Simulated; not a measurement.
# ⁹¹Zr nuclear quadrupole resonance in Zr₃N₄

Cell: a structure deposited in the COD whose atoms were relaxed with PBE, the cell held.

```cif
data_Zr3N4
_symmetry_space_group_name_H-M 'I-43d'
_symmetry_Int_Tables_number 220
_cell_length_a 6.7400
_cell_length_b 6.7400
_cell_length_c 6.7400
_cell_angle_alpha 90.000
_cell_angle_beta 90.000
_cell_angle_gamma 90.000
loop_
_atom_site_label
_atom_site_type_symbol
_atom_site_symmetry_multiplicity
_atom_site_Wyckoff_symbol
_atom_site_fract_x
_atom_site_fract_y
_atom_site_fract_z
Zr Zr 12 a 0.3750 0.0000 0.2500
N N 16 c 0.0687 0.0687 0.0687
```

One atom of each set is listed; the run and its k-mesh use a cell of 14 atoms with edges of 5.84, 5.84, 5.84 Å.

All values are calculated (DFT, PBE, plane waves and PAW (field gradients read without the response of the frozen cores, which leaves them typically 4 to 6 % off), scalar-relativistic, 420 eV cutoff, Γ-centred 6×6×6 k-points, Fermi–Dirac smearing 0.02 eV), not measured.

⁹¹Zr: I = 5/2, Q = -176.0 mb (year-2017 value). Static lattice, zero field.

Task: Predict the zero-field ⁹¹Zr lines of each site.

Result: For I = 5/2 and η = 0 the lines are 3|C_Q|/20 and twice that; η pulls their ratio below 2.

```json
{"site": "Zr", "atoms": "6", "V_zz (10²¹ V/m²)": "9.92", "C_Q (MHz)": "-42.2", "η": "0.00", "line frequencies (MHz)": "6.33, 12.7"}
```

An axis of threefold or higher order runs through Zr, so V_zz lies along it and η is zero.

Without spin–orbit coupling (the program notes it for Zr) the gradients can shift by some per cent, and by up to a factor of two, as the program warns.

Run time: the run behind this (14 atoms in its input) took 28 s of wall time on one thread of AMD EPYC 9R14 (Zen 4), with a peak memory of 0.53 GiB. The command was `dft run input.yaml --threads 1 --pin off --max-ram 3072MiB --backend cpu --events-out ev --progress --plain --runs-dir out`. The host was shared, so the time is rough. The program was a development build.
